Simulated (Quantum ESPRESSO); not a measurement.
Set up this calculation in Quantum ESPRESSO 7.5, as an ASE script.

```
Task                : single point
Functional          : PBEsol
Dispersion          : D3
Potentials or basis : PseudoDojo 0.4.1 SR PBEsol standard
Cutoff              : 1061 eV
Density cutoff      : 4245 eV
k mesh              : 7 × 7 × 5
Occupations         : methfessel-paxton, width 0.05 eV
Spin                : no spin polarisation
Mixing beta         : 0.5
Most SCF iterations : 120
SCF threshold       : 1e-07 Ry
```

The structure of BaAlGe lies in BaAlGe.cif:

```cif
data_BaAlGe
_cell_length_a 4.35261677
_cell_length_b 4.35261678
_cell_length_c 5.22776730
_cell_angle_alpha 90.00000000
_cell_angle_beta 90.00000000
_cell_angle_gamma 120.00000003
_space_group_name_H-M_alt 'P1'
_space_group_name_Hall 'P 1'
_space_group_IT_number 1
loop_
_space_group_symop_operation_xyz
'x,y,z'
loop_
_atom_site_label
_atom_site_type_symbol
_atom_site_symmetry_multiplicity
_atom_site_Wyckoff_symbol
_atom_site_fract_x
_atom_site_fract_y
_atom_site_fract_z
_atom_site_occupancy
Ba1 Ba 1 a 0.0030180600 0.9967115900 0.0023085600 1
Al1 Al 1 a 0.6651576400 0.3349775400 0.4988457200 1
Ge1 Ge 1 a 0.3318243000 0.6683108800 0.4988457200 1
```

The cell comes from a database or a generator and needn't be the stable form of this composition.

The input as run:

run.py

```python
import numpy as np
from ase.calculators.espresso import Espresso, EspressoProfile
from ase.io import read

atoms = read('BaAlGe.cif')

input_data = {
    'control': {'calculation': 'scf', 'prefix': 'pwscf', 'outdir': './tmp', 'tprnfor': True, 'tstress': True, 'disk_io': 'nowf'},
    'system': {'ecutwfc': 78.0, 'nbnd': 21, 'occupations': 'smearing', 'smearing': 'mp', 'degauss': 0.00367493, 'vdw_corr': 'grimme-d3', 'dftd3_version': 3},
    'electrons': {'conv_thr': 1e-07, 'electron_maxstep': 120, 'mixing_beta': 0.5, 'startingwfc': 'atomic'},
}
pseudopotentials = {'Ba': 'Ba.upf', 'Ge': 'Ge.upf', 'Al': 'Al.upf'}
profile = EspressoProfile(command='pw.x', pseudo_dir='pseudo')
dft = Espresso(profile=profile, input_data=input_data, pseudopotentials=pseudopotentials, kpts=(7, 7, 5), koffset=(0, 0, 0))
atoms.calc = dft

print(f'energy {atoms.get_potential_energy():.8f} eV')
print('forces (eV/A)')
print(np.round(atoms.get_forces(), 6))
print('stress (eV/A^3, Voigt)')
print(np.round(atoms.get_stress(), 8))
print(f'Fermi level {dft.get_fermi_level():.4f} eV')
```

Potentials or basis: PseudoDojo 0.4.1 SR PBEsol standard.

The run is started by

```console
$ OMP_NUM_THREADS=1 python run.py
```

It gave:

The pressure is -2.2 GPa. The largest force is 0.092 eV/Å. The band gap on the k mesh is none (metal or under the smearing width).

Caveat: this release of the barium file is off; pairwise dispersion overbinds metals, which lowers pressure and volume.

It took 3 min on 1 thread of Intel(R) Xeon(R) Platinum 8488C (Sapphire Rapids), on a shared host, peak memory 0.35 GiB.
